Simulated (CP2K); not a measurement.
The system is NbRu.

```
Ru Nb
1.0
     2.84677    0.00000    0.00000
     0.96381    2.67865    0.00000
    -0.01185   -0.00833    4.23709
Ru Nb
1 1
Cartesian
  1.8994 1.3352 2.1185
  0.0000 0.0000 0.0000
```

The cell comes from a database or a generator and needn't be the stable form of this composition.

```yaml
Program: CP2K 2026.2
Task: relaxation of cell and atoms
Functional: LDA
Potentials_or_basis: GTH_POTENTIALS Ru GTH-PADE-q16, Nb GTH-PADE-q13; TZVP-MOLOPT-PBE-GTH basis
Density_cutoff: 6123 eV
k_mesh: 8 × 8 × 5
Occupations: fermi-dirac, width 0.01 eV
Spin: no spin polarisation
```

At the start: pressure -13.9 GPa; volume 16.15 Å³/atom.

Task: Where does the relaxation end?

Result: Over 16 steps the energy falls by 43.3 meV/atom and the volume is 15.25 Å³/atom (-5.6 %); space group Cmmm (No. 65, to 0.05 Å).

The path:
| step | energy change (eV) | largest force (eV/Å) | volume (Å³) |
| --- | --- | --- | --- |
| 1 | 0.0000 | 0.0000 | 32.31 |
| 2 | -0.0229 | 0.0000 | 32.02 |
| 3 | -0.0805 | 0.0000 | 30.35 |
| 4 | -0.0813 | 0.0000 | 30.51 |
| 5 | -0.0817 | 0.0000 | 30.53 |
| 6 | -0.0842 | 0.0000 | 30.59 |
| 7 | -0.0850 | 0.0000 | 30.55 |
| 8 | -0.0851 | 0.0000 | 30.50 |
| 9 | -0.0852 | 0.0000 | 30.48 |
| 10 | -0.0853 | 0.0000 | 30.46 |
| 11 | -0.0854 | 0.0000 | 30.43 |
| 12 | -0.0858 | 0.0000 | 30.39 |
| 13 | -0.0862 | 0.0000 | 30.39 |
| 14 | -0.0865 | 0.0000 | 30.43 |
| 15 | -0.0866 | 0.0000 | 30.50 |
| 16 | -0.0866 | 0.0000 | 30.50 |

Final structure:
```yaml
crystal:
  lattice:
    - [2.78271, 0.00000, 0.00000]
    - [0.89105, 2.63684, 0.00000]
    - [-0.00152, -0.00101, 4.15691]
  atoms:
    - { symbol: Ru, position: [0.50000, 0.50000, 0.50000] }
    - { symbol: Nb, position: [0.00000, 0.00000, 0.00000] }
```

Caveat: the basis of atomic orbitals isn't converged, which shifts pressures, moduli and gaps.

Timing: the LDA cell relaxation behind this (2 atoms in its input) took 20 min of wall time on one thread of Arm Neoverse V2. The command was `OMP_NUM_THREADS=1 cp2k.psmp -i nbru_vcrelax.inp -o nbru_vcrelax.out`. The host was shared with other jobs, which can slow a run.
